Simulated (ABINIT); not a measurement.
SbAs:

```
Sb As
1.0
     2.03271    1.17359    3.71659
    -2.03271    1.17359    3.71659
     0.00000   -2.34718    3.71659
Sb As
1 1
Direct
  0.77090 0.77090 0.77090
  0.22910 0.22910 0.22910
```

The cell is a database's computed one.

| Item | Value |
| --- | --- |
| Program | ABINIT 10.8.3 (patched build) |
| Task | relaxation of cell and atoms |
| Functional | LDA |
| Potentials or basis | PseudoDojo NC SR LDA v0.4.1 standard |
| Cutoff | 1143 eV |
| k mesh | 6 × 6 × 6 |
| Occupations | fermi-dirac, width 0.05 eV |
| Spin | no spin polarisation |

At the start: pressure -3.1 GPa; volume 26.60 Å³/atom.

Question: How do energy, volume and symmetry change on relaxing?

Answer: Over 12 steps the energy falls by 22.9 meV/atom and the volume is 24.65 Å³/atom (-7.3 %); space group R3m (No. 160, to 0.05 Å).

The path:
```tsv
step	energy change (eV)	largest force (eV/Å)	pressure (GPa)	volume (Å³)
1	0.0000	0.0397	-3.12	53.20
2	-0.0092	0.0219	-2.56	52.69
3	-0.0286	0.2891	0.23	50.39
4	-0.0305	0.2614	0.17	50.34
5	-0.0442	0.0206	0.28	49.16
6	-0.0446	0.0481	0.07	49.24
7	-0.0449	0.0611	-0.07	49.29
8	-0.0454	0.0554	-0.17	49.33
9	-0.0457	0.0282	-0.13	49.33
10	-0.0458	0.0054	-0.04	49.30
11	-0.0458	0.0002	0.00	49.29
12	-0.0458	0.0000	0.00	49.29
```

Final structure:
```
Sb As
1.0
     2.01383    1.16269    3.50851
    -2.01383    1.16269    3.50851
     0.00000   -2.32537    3.50851
Sb As
1 1
Direct
  0.76728 0.76728 0.76728
  0.23272 0.23272 0.23272
```

A run of the LDA cell relaxation behind this (2 atoms in its input) took 11 min of wall time on 4 MPI ranks of AMD EPYC 7R43 (Zen 3). The command was `mpirun --bind-to none -np 4 abinit run.abi > log 2>&1`. The host was shared with other jobs.
